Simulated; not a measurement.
CaNi3:

```xyz
12
Lattice="2.4886 1.4368 7.9971 -2.4886 1.4368 7.9971 0.0000 -2.8736 7.9971" Properties=species:S:1:pos:R:3 pbc="T T T"
Ni    0.0000    0.0000   11.9956
Ni    0.0000    0.0000    7.9779
Ni    0.0000    0.0000   16.0133
Ni    1.2382   -0.7149    9.9408
Ni    0.0000    1.4297    9.9408
Ni   -1.2382   -0.7149    9.9408
Ni   -1.2382    0.7149   14.0504
Ni    0.0000   -1.4297   14.0504
Ni    1.2382    0.7149   14.0504
Ca    0.0000    0.0000    0.0000
Ca    0.0000    0.0000    3.3661
Ca    0.0000    0.0000   20.6251
```

The cell is a database's computed one.

Base run:

| Quantity | Value |
| --- | --- |
| Program | unnamed code |
| Functional | PBEsol |
| Potentials or basis | built-in PAW |
| Cutoff | 420 eV (not typed: the program's choice for these potentials) |
| k mesh | 6 × 6 × 6 |
| Occupations | fermi-dirac, width 0.05 eV |
| Spin | collinear spin, ferromagnetic start |
| Starting moments | [1.0, 1.0, 1.0, 1.0, 1.0, 1.0, 1.0, 1.0, 1.0, 0.0, 0.0, 0.0] μB |

Its results: band gap on the k mesh none (metal or under the smearing width); pressure -3.4 GPa; net moment 2.29 μB per cell; site moments Ni +0.17, +0.36, +0.29; Ca -0.02, -0.03 μB; largest force 0.079 eV/Å.

Problem. The run is repeated on the same cell with these changes: functional from PBEsol to RPBE. What comes out?

Solution. Band gap on the k mesh none (metal or under the smearing width); pressure 6.7 GPa; net moment 2.42 μB per cell; site moments Ni +0.19, +0.38, +0.32; Ca -0.02, -0.03 μB; largest force 0.050 eV/Å.

RPBE binds less tightly than PBEsol, so the same cell stands under more pressure.

Caveats: the PAW data sets come from PBE, with cores solved anew for the run's functional, which leaves a small shift of forces and pressure.

Wall time of the runs with 12 atoms in the input: PBEsol band structure, 2.9 min; RPBE band structure, 3.4 min. They ran on 4 threads of Intel Xeon at 2.5 GHz (Skylake/Cascade Lake). Launch command: `dft run input.yaml --threads 4 --pin off --max-ram 11264MiB --backend cpu --events-out ev --progress --plain --runs-dir out`. Each time covers all that its run computed. The hosts were shared, so the times are rough. The program was a development build.
